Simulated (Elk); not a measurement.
Eigenvalues along a path: Ge2Mo

```
cell (Å)
  -1.6601 1.6601 4.0932
  1.6601 -1.6601 4.0932
  1.6601 1.6601 -4.0932
atom  nuclear charge  fractional position
  1  32.00  0.6617 0.6617 0.0000
  2  32.00  0.3383 0.3383 0.0000
  3  42.00  0.0000 0.0000 0.0000
```

The cell is Materials Project entry mp-10201, used as a structure alone.

Computed with Elk 11.2.3 (with local patches); functional PBE, scalar-relativistic. Settings: a Γ-centred 13×13×13 k mesh, Fermi–Dirac smearing of 0.054 eV, R·Kmax = 7.5, lmax = 8, sphere radii Ge 2.32, Mo 2.51 bohr, no spin polarisation. Methods: all-electron APW+lo with Dirac cores.

Elk's basis wasn't converged run by run.

Path points, in fractions of the reciprocal vectors: Γ (0.000, 0.000, 0.000), X (0.000, 0.000, 0.500), P (0.250, 0.250, 0.250), N (0.000, 0.500, 0.000), M (0.500, 0.500, -0.500), S (0.291, 0.709, -0.291), S0 (-0.291, 0.291, 0.291). The distance column jumps between branches of the path. Levels in eV from the Fermi level; bands 5 to 28, counted from the lowest band of the run. The gap is zero.

```
# k(1/Å) point b5 b6 b7 b8 b9 b10 b11 b12 b13 b14 b15 b16 b17 b18 b19 b20 b21 b22 b23 b24 b25 b26 b27 b28
0.000 Γ -24.68 -24.68 -24.66 -24.63 -24.63 -24.60 -24.60 -24.60 -24.59 -24.55 -13.52 -5.91 -4.63 -2.61 -2.31 -2.31 0.40 2.80 3.62 3.66 3.66 4.91 4.91 5.16
0.134 - -24.68 -24.68 -24.67 -24.64 -24.64 -24.60 -24.60 -24.60 -24.59 -24.55 -13.45 -5.85 -4.78 -2.59 -2.46 -2.09 0.14 2.43 3.29 3.67 3.92 4.46 5.34 5.88
0.268 - -24.69 -24.67 -24.67 -24.64 -24.63 -24.61 -24.60 -24.60 -24.58 -24.55 -13.23 -5.67 -5.11 -2.86 -2.55 -1.59 -0.53 1.79 3.07 3.71 4.04 4.11 6.20 7.00
0.401 - -24.70 -24.67 -24.67 -24.65 -24.63 -24.61 -24.61 -24.59 -24.58 -24.54 -12.88 -5.46 -5.41 -3.40 -2.46 -1.36 -1.12 1.33 3.03 3.71 3.88 4.06 7.05 8.38
0.535 - -24.71 -24.67 -24.66 -24.65 -24.63 -24.61 -24.61 -24.59 -24.58 -24.54 -12.41 -5.75 -5.19 -3.98 -2.33 -2.09 -1.05 1.42 3.11 3.62 3.72 4.03 7.51 7.65
0.669 - -24.72 -24.67 -24.66 -24.65 -24.62 -24.61 -24.61 -24.58 -24.58 -24.53 -11.84 -5.96 -5.17 -4.54 -2.48 -2.15 -1.38 1.98 3.24 3.41 3.59 3.96 5.81 7.80
0.803 - -24.73 -24.67 -24.66 -24.65 -24.62 -24.61 -24.60 -24.58 -24.57 -24.53 -11.20 -6.10 -5.40 -5.04 -2.51 -1.92 -1.80 2.60 3.08 3.36 3.50 3.67 4.73 7.69
0.937 - -24.73 -24.67 -24.66 -24.64 -24.63 -24.60 -24.59 -24.57 -24.57 -24.53 -10.56 -6.18 -5.65 -5.44 -2.54 -2.17 -1.65 2.69 2.76 3.04 3.42 3.78 4.54 7.68
1.071 - -24.72 -24.68 -24.66 -24.64 -24.63 -24.60 -24.59 -24.58 -24.57 -24.54 -10.02 -6.21 -5.74 -5.71 -2.90 -2.45 -1.37 2.27 2.30 3.19 3.36 4.17 4.71 7.96
1.204 - -24.71 -24.69 -24.66 -24.64 -24.64 -24.59 -24.58 -24.58 -24.56 -24.54 -9.66 -6.23 -5.92 -5.48 -3.54 -2.61 -1.15 1.99 2.11 3.18 3.33 4.44 5.31 8.33
1.338 X -24.70 -24.70 -24.66 -24.64 -24.64 -24.59 -24.58 -24.58 -24.55 -24.55 -9.55 -6.23 -5.98 -5.23 -3.95 -2.67 -1.06 1.87 2.08 3.15 3.32 4.50 5.95 7.40
1.466 - -24.70 -24.70 -24.67 -24.65 -24.63 -24.59 -24.58 -24.58 -24.55 -24.55 -9.53 -6.37 -5.95 -5.30 -3.66 -2.55 -1.17 1.39 1.87 3.45 3.54 4.52 5.63 7.82
1.594 - -24.70 -24.69 -24.68 -24.65 -24.63 -24.58 -24.58 -24.58 -24.56 -24.55 -9.50 -6.61 -5.84 -5.47 -3.03 -2.25 -1.47 0.38 1.87 3.83 3.85 4.57 5.01 8.95
1.722 P -24.69 -24.69 -24.69 -24.66 -24.63 -24.58 -24.58 -24.57 -24.57 -24.55 -9.48 -6.72 -5.67 -5.67 -2.64 -1.86 -1.86 -0.14 1.87 3.93 4.37 4.37 4.59 10.12
1.857 - -24.69 -24.69 -24.68 -24.65 -24.63 -24.59 -24.58 -24.57 -24.57 -24.55 -9.51 -7.19 -5.63 -5.11 -2.53 -2.11 -1.82 -0.06 1.82 3.78 3.83 4.71 5.29 9.96
1.992 - -24.70 -24.70 -24.68 -24.65 -24.63 -24.59 -24.58 -24.57 -24.56 -24.55 -9.60 -7.86 -5.52 -4.19 -2.64 -2.24 -1.74 0.00 1.77 3.28 3.85 5.36 6.08 8.96
2.127 - -24.70 -24.70 -24.68 -24.65 -24.63 -24.59 -24.59 -24.57 -24.56 -24.54 -9.71 -8.46 -5.32 -3.57 -2.94 -1.81 -1.68 0.01 1.78 3.07 3.96 6.17 6.47 8.50
2.263 - -24.71 -24.70 -24.69 -24.65 -24.63 -24.59 -24.59 -24.56 -24.56 -24.54 -9.84 -8.94 -5.04 -3.94 -2.42 -1.76 -1.28 0.29 1.81 3.22 4.04 6.02 7.11 9.01
2.398 - -24.71 -24.70 -24.69 -24.66 -24.62 -24.59 -24.59 -24.56 -24.56 -24.54 -9.94 -9.28 -4.73 -4.35 -2.16 -1.95 -0.75 1.08 1.82 3.65 4.03 5.41 8.06 8.98
2.533 - -24.71 -24.70 -24.69 -24.67 -24.63 -24.60 -24.59 -24.56 -24.55 -24.54 -10.01 -9.49 -4.62 -4.46 -2.17 -2.13 -0.32 1.83 2.12 3.85 3.89 5.46 7.81 7.85
2.668 N -24.71 -24.70 -24.68 -24.68 -24.62 -24.60 -24.58 -24.57 -24.55 -24.53 -10.04 -9.56 -4.71 -4.34 -2.28 -2.14 -0.14 1.83 2.80 3.57 3.83 6.25 6.63 7.43
2.804 - -24.71 -24.70 -24.68 -24.68 -24.63 -24.60 -24.58 -24.57 -24.56 -24.54 -10.65 -8.94 -4.71 -4.24 -2.21 -2.10 -0.27 1.71 2.53 3.65 3.87 6.37 6.72 7.84
2.940 - -24.70 -24.70 -24.68 -24.68 -24.63 -24.61 -24.58 -24.57 -24.56 -24.54 -11.40 -8.17 -4.70 -3.94 -2.03 -1.99 -0.60 1.42 2.00 3.81 3.92 6.61 6.77 8.86
3.077 - -24.70 -24.69 -24.67 -24.67 -24.63 -24.61 -24.58 -24.58 -24.57 -24.54 -12.06 -7.47 -4.68 -3.49 -1.90 -1.78 -0.94 1.11 1.64 3.98 3.98 6.46 6.67 9.75
3.213 - -24.69 -24.69 -24.67 -24.66 -24.64 -24.61 -24.58 -24.58 -24.58 -24.55 -12.62 -6.90 -4.65 -3.04 -1.92 -1.74 -0.95 0.99 1.66 4.04 4.11 5.91 6.28 9.69
3.349 - -24.69 -24.68 -24.67 -24.65 -24.64 -24.61 -24.59 -24.59 -24.58 -24.55 -13.06 -6.44 -4.62 -2.74 -2.05 -1.97 -0.54 1.29 2.05 4.09 4.14 5.32 5.63 8.12
3.485 - -24.69 -24.68 -24.67 -24.64 -24.64 -24.60 -24.60 -24.59 -24.59 -24.55 -13.35 -6.12 -4.62 -2.62 -2.22 -2.18 -0.03 1.97 2.71 3.99 4.05 4.88 5.11 6.64
3.621 - -24.68 -24.68 -24.67 -24.64 -24.64 -24.60 -24.60 -24.60 -24.59 -24.55 -13.50 -5.94 -4.63 -2.61 -2.30 -2.30 0.34 2.66 3.42 3.71 3.79 4.81 4.92 5.46
3.689 Γ -24.68 -24.68 -24.66 -24.63 -24.63 -24.60 -24.60 -24.60 -24.59 -24.55 -13.52 -5.91 -4.63 -2.61 -2.31 -2.31 0.40 2.80 3.62 3.66 3.66 4.91 4.91 5.16
3.753 - -24.68 -24.68 -24.67 -24.64 -24.64 -24.60 -24.60 -24.60 -24.59 -24.55 -13.50 -6.12 -4.41 -2.61 -2.30 -2.30 0.40 2.55 3.52 3.52 3.88 5.04 5.04 5.19
3.881 - -24.68 -24.68 -24.68 -24.65 -24.65 -24.59 -24.59 -24.59 -24.59 -24.55 -13.37 -7.01 -3.42 -2.64 -2.19 -2.19 0.40 1.68 2.85 2.85 4.74 5.39 5.71 5.71
4.009 - -24.70 -24.68 -24.68 -24.66 -24.66 -24.59 -24.58 -24.58 -24.57 -24.55 -13.11 -7.97 -2.69 -2.35 -1.98 -1.98 0.41 1.02 2.07 2.07 5.36 5.77 6.53 6.53
4.137 - -24.72 -24.69 -24.67 -24.67 -24.67 -24.58 -24.56 -24.56 -24.55 -24.55 -12.73 -8.87 -2.75 -1.66 -1.66 -1.59 0.42 0.94 1.29 1.29 5.57 6.29 7.40 7.40
4.265 - -24.74 -24.69 -24.68 -24.68 -24.67 -24.58 -24.56 -24.56 -24.56 -24.54 -12.28 -9.68 -2.80 -1.44 -1.25 -1.25 0.42 0.55 0.55 1.71 5.31 6.84 8.28 8.28
4.393 - -24.74 -24.69 -24.68 -24.68 -24.67 -24.58 -24.56 -24.55 -24.55 -24.53 -11.85 -10.28 -2.83 -1.50 -0.74 -0.74 -0.12 -0.12 0.43 2.78 4.63 7.25 8.90 9.05
4.457 M -24.74 -24.69 -24.68 -24.68 -24.67 -24.58 -24.56 -24.55 -24.55 -24.53 -11.77 -10.38 -2.83 -1.51 -0.51 -0.51 -0.37 -0.37 0.43 3.03 4.42 7.31 8.83 9.20
4.523 - -24.74 -24.69 -24.68 -24.68 -24.67 -24.58 -24.56 -24.55 -24.55 -24.53 -11.76 -10.37 -2.86 -1.59 -0.54 -0.50 -0.46 -0.36 0.53 3.12 4.46 7.34 8.69 9.06
4.654 - -24.74 -24.69 -24.69 -24.68 -24.68 -24.59 -24.56 -24.56 -24.55 -24.53 -11.65 -10.23 -3.18 -1.96 -0.88 -0.73 -0.45 -0.27 1.03 3.67 4.73 7.18 8.22 8.43
4.786 - -24.74 -24.69 -24.69 -24.68 -24.66 -24.59 -24.56 -24.55 -24.55 -24.53 -11.44 -9.98 -4.05 -2.06 -1.32 -1.06 -0.35 -0.07 1.65 4.29 5.21 6.27 7.12 7.64
4.918 - -24.73 -24.70 -24.69 -24.69 -24.65 -24.60 -24.56 -24.55 -24.54 -24.53 -11.12 -9.65 -5.11 -2.03 -1.70 -1.41 -0.23 0.25 2.34 4.64 5.52 5.78 6.02 6.66
5.050 - -24.73 -24.71 -24.69 -24.68 -24.64 -24.62 -24.57 -24.55 -24.54 -24.53 -10.70 -9.35 -6.03 -2.06 -2.00 -1.74 -0.12 0.67 3.09 4.28 4.89 5.58 5.74 6.49
5.181 - -24.73 -24.71 -24.69 -24.67 -24.63 -24.62 -24.57 -24.55 -24.54 -24.54 -10.18 -9.34 -6.51 -2.25 -2.19 -2.00 -0.07 1.15 3.86 3.90 3.91 4.98 5.93 7.16
5.247 S -24.72 -24.71 -24.69 -24.66 -24.63 -24.62 -24.57 -24.56 -24.54 -24.53 -9.89 -9.52 -6.49 -2.40 -2.24 -2.10 -0.09 1.37 3.44 3.72 4.34 4.69 6.11 7.47
6.075 S0 -24.72 -24.71 -24.69 -24.66 -24.63 -24.62 -24.57 -24.56 -24.54 -24.53 -9.89 -9.52 -6.49 -2.40 -2.24 -2.10 -0.09 1.37 3.44 3.72 4.34 4.69 6.11 7.47
6.205 - -24.72 -24.71 -24.69 -24.65 -24.64 -24.60 -24.58 -24.56 -24.54 -24.53 -10.13 -9.25 -6.09 -2.80 -2.25 -2.22 -0.23 1.67 2.64 3.57 4.31 5.23 6.55 7.82
6.335 - -24.71 -24.70 -24.68 -24.65 -24.64 -24.59 -24.59 -24.57 -24.55 -24.53 -10.86 -8.54 -5.47 -3.23 -2.27 -2.14 -0.53 1.74 1.99 3.49 4.19 6.14 7.20 7.62
6.464 - -24.70 -24.70 -24.67 -24.66 -24.64 -24.60 -24.59 -24.58 -24.56 -24.54 -11.57 -7.77 -4.95 -3.49 -2.25 -1.91 -0.91 1.52 1.59 3.50 4.24 6.87 7.03 8.10
6.594 - -24.70 -24.69 -24.66 -24.66 -24.63 -24.61 -24.59 -24.58 -24.58 -24.54 -12.19 -6.98 -4.94 -3.27 -2.20 -1.56 -1.32 1.26 1.42 3.59 4.39 6.35 6.86 9.15
6.724 - -24.69 -24.68 -24.67 -24.65 -24.63 -24.62 -24.59 -24.59 -24.59 -24.54 -12.70 -6.21 -5.24 -2.86 -2.18 -1.69 -1.11 1.28 1.52 3.70 4.57 5.72 6.08 9.96
6.853 - -24.69 -24.67 -24.67 -24.64 -24.63 -24.61 -24.59 -24.59 -24.59 -24.55 -13.10 -5.55 -5.52 -2.64 -2.20 -1.98 -0.59 1.59 2.00 3.79 4.73 5.14 5.19 8.24
6.983 - -24.69 -24.68 -24.67 -24.64 -24.64 -24.61 -24.60 -24.60 -24.59 -24.55 -13.37 -5.78 -4.97 -2.59 -2.26 -2.19 -0.05 2.14 2.74 3.83 4.29 4.84 4.84 6.68
7.113 - -24.68 -24.68 -24.66 -24.64 -24.63 -24.60 -24.60 -24.60 -24.59 -24.55 -13.50 -5.90 -4.67 -2.60 -2.31 -2.30 0.34 2.70 3.42 3.74 3.76 4.80 4.90 5.46
7.177 Γ -24.68 -24.68 -24.66 -24.63 -24.63 -24.60 -24.60 -24.60 -24.59 -24.55 -13.52 -5.91 -4.63 -2.61 -2.31 -2.31 0.40 2.80 3.62 3.66 3.66 4.91 4.91 5.16
```

The Elk run behind this (3 atoms in its input) needed 91 s of wall time on one thread of Arm Neoverse V2. Command: `OMP_NUM_THREADS=1 elk`. The host was shared with other jobs, which can slow a run.
